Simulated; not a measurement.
NiSb (Breithauptite): the effect of functional

NiSb (Breithauptite):

```xyz
4
Lattice="3.9280 0.0000 0.0000 -1.9640 3.4017 0.0000 0.0000 0.0000 5.1200" Properties=species:S:1:pos:R:3 pbc="T T T"
Sb    1.9640    1.1339    3.8400
Sb    0.0000    2.2678    1.2800
Ni    0.0000    0.0000    2.5600
Ni    0.0000    0.0000    0.0000
```

Alike in all runs:

```yaml
Program: an electronic-structure code
Task: band structure
Potentials_or_basis: all-electron LAPW, scalar-relativistic
Basis_error_allowed: 0.002 eV/atom
k_mesh: 8 × 8 × 5
Occupations: fermi-dirac, width 0.05 eV
Spin: collinear spin, ferromagnetic start
Starting_moments: "[0.0, 0.0, 1.0, 1.0] μB"
```

| functional | cutoff | pressure (GPa) |
| --- | --- | --- |
| PBEsol | 269 eV (chosen from the basis error) | ? |
| LDA | 270 eV (chosen from the basis error) | -5.5 |
| r2SCAN | 269 eV (chosen from the basis error) | 0.1 |
| PBE | 269 eV (chosen from the basis error) | 3.7 |

**Question.** What does the run with functional PBEsol give?

**Answer.** Pressure -2.0 GPa.

Caveats: the starting moments weren't kept.

Wall-clock times with 4 atoms in the input: LDA band structure, 30 s; PBEsol band structure, 31 s; PBE band structure, 31 s; r2SCAN band structure, 46 s. They ran on 4 threads of Arm Neoverse V1. The times give a sense of scale, and aren't a controlled comparison. The hosts were shared with other jobs. The program was a development build.
